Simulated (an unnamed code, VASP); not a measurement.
**Two plane-wave programs on FeNi (Tetrataenite)**

INCAR

```
ALGO = Normal
EDIFF = 1E-7
ENCUT = 520
GGA = PE
ISIF = 2
ISMEAR = -1
ISPIN = 2
LASPH = T
LCHARG = F
LMAXMIX = 4
LORBIT = 11
LREAL = F
LWAVE = F
MAGMOM = 1 3
NBANDS = 20
NELM = 100
PREC = Accurate
SIGMA = 0.05
```

KPOINTS

```
k-points
0
Gamma
  10 10 8
```

Contents of POSCAR:

```
FeNi
1.0
    2.5826792792      0.0000000000      0.0000000000
    0.0000000000      2.5826792792      0.0000000000
    0.0000000000      0.0000000000      3.6522531299
Ni Fe
1 1
Direct
    0.5000000000      0.5000000000      0.5000000000
    0.0000000000      0.0000000000      0.0000000000
```

File input.yaml:

```yaml
crystal:
  lattice:
    - [2.5826792792, 0.0, 0.0]
    - [0.0, 2.5826792792, 0.0]
    - [0.0, 0.0, 3.6522531299]
  atoms:
    - { symbol: Ni, position: [0.5, 0.5, 0.5], spin: 1.0 }
    - { symbol: Fe, position: [0.0, 0.0, 0.0], spin: 3.0 }
hamiltonian:
  xc: pbe
  pseudopotentials: { kind: paw }
magnetization:
  spin_polarized: true
kpoints:
  mp_grid: { grid: [10, 10, 8] }
scf:
  occupations: { method: fermi_dirac, width: 0.05 }
output:
  forces: true
  stress: true
  eigenvalues: true
```

Change from the starting cell: volume scaled by 1.06.

Alike in both runs: task single point; functional PBE; k mesh 10 × 10 × 8; occupations fermi-dirac, width 0.05 eV; collinear spin, ferromagnetic start.

|  | VASP | unnamed code |
| --- | --- | --- |
| version | VASP 6.6.1 | unnamed code |
| potentials or method | VASP PAW PBE potentials, release 64 (Ni, Fe) | unnamed-code PAW |
| plane-wave cutoff (eV) | 520 | 420 |
| valence electrons in the cell | 18 | 34 |

|  | VASP | unnamed code | unnamed code less VASP |
| --- | --- | --- | --- |
| gap on the k mesh at the Fermi level (eV) | none | none | - |
| pressure (GPa) | -11.3 | -11.3 | -0.04 |
| largest component of the traceless stress (GPa) | 0.09 | 0.21 | +0.123 |
| net moment per atom (μB) | 1.69 | 1.70 | +0.006 |
| size of the moment on the site where the two differ most (μB) | 0.66 | 0.71 | +0.055 |

Site moments also hang on the region over which each program counts them. A gap of «none» marks a metal or a gap that the smearing closes. The functional is the same, so the differences come from potentials, cutoffs and numerics. The two sets of potentials don't hold the same shells in valence.

How long it took:

|  | VASP | unnamed code |
| --- | --- | --- |
| wall time | not given | 3.2 s |
| run on | 1 core | 2 threads |
| processor | Intel Xeon Platinum 8488C (Sapphire Rapids) | Intel Xeon 6975P-C (Granite Rapids) |
| launch command | `mpirun -np 1 vasp_std > vasp.out` | `dft run input.yaml --threads 2 --pin off --max-ram 5120MiB --backend cpu --events-out ev --progress --plain --runs-dir out` |

Each run was timed once on a shared host, so it is rough. A run may also have computed things that aren't shown. The unnamed code was a development build. These times show the scale of the cost.
